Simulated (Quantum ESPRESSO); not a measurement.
AlAs:

```
As Al
1.0
     0.00000    2.83040    2.83040
     2.83040    0.00000    2.83040
     2.83040    2.83040    0.00000
As Al
1 1
Direct
  0.75000 0.75000 0.75000
  0.00000 0.00000 0.00000
```

Base run:

```yaml
Program: Quantum ESPRESSO 7.5
Functional: PBE
Potentials_or_basis: GBRV 1.5 PBE
Cutoff: 612 eV
Density_cutoff: 4898 eV
k_mesh: 8 × 8 × 8
Occupations: fermi-dirac, width 0.05 eV
Spin: no spin polarisation
```

Its results: band gap on the k mesh 1.43 eV, indirect (least direct gap 2.03 eV); pressure 2.8 GPa.

Question: The run is repeated on the same cell with these changes: functional from PBE to revPBE; potentials or basis from GBRV 1.5 PBE to PseudoDojo 0.4.1 SR PBE standard; cutoff from 612 eV to 1143 eV; density cutoff from 4898 eV to 4572 eV; valence electrons from 8 to 18. What comes out?

Answer: Band gap on the k mesh 1.48 eV, indirect (least direct gap 2.12 eV); pressure 3.5 GPa.

Caveats: the potentials were made for another functional, which shifts forces and pressure (some runs).

Wall times with 2 atoms in the input: PBE band structure, 25 s; revPBE band structure, 59 s. They ran on one thread of Arm Neoverse V2. This isn't a like-for-like benchmark. The hosts were shared with other jobs.
